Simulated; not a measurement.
MgSe: the effect of functional

MgSe:

```xyz
2
Lattice="0.0000 2.7072 2.7072 2.7072 0.0000 2.7072 2.7072 2.7072 0.0000" Properties=species:S:1:pos:R:3 pbc="T T T"
Se    2.7072    2.7072    2.7072
Mg    0.0000    0.0000    0.0000
```

The cell isn't the ideal one: volume scaled by 0.98.

Alike in all runs:

| Item | Value |
| --- | --- |
| Program | unnamed code |
| Task | single point |
| Potentials or basis | all-electron LAPW, scalar-relativistic |
| Basis error allowed | 0.001 eV/atom |
| k mesh | 8 × 8 × 8 |
| Occupations | fermi-dirac, width 0.05 eV |
| Spin | no spin polarisation |

```tsv
functional	cutoff	gap on the mesh (eV)	pressure (GPa)
LDA	196 eV (chosen from the basis error)	1.70	-0.8
PBEsol	195 eV (chosen from the basis error)	?	?
r2SCAN	195 eV (chosen from the basis error)	2.53	2.2
```

Problem. What does the run with functional PBEsol give?

Solution. gap on the mesh 1.81 eV; pressure 1.3 GPa.

A k mesh can miss the band edges.

Wall-clock times with 2 atoms in the input: LDA single point, 1.5 s; PBEsol single point, 1.6 s; r2SCAN single point, 2 s. They ran on one thread of AMD EPYC 9R45 (Zen 5). This isn't a like-for-like benchmark. The hosts were shared, so the times are rough. The program was a development build.
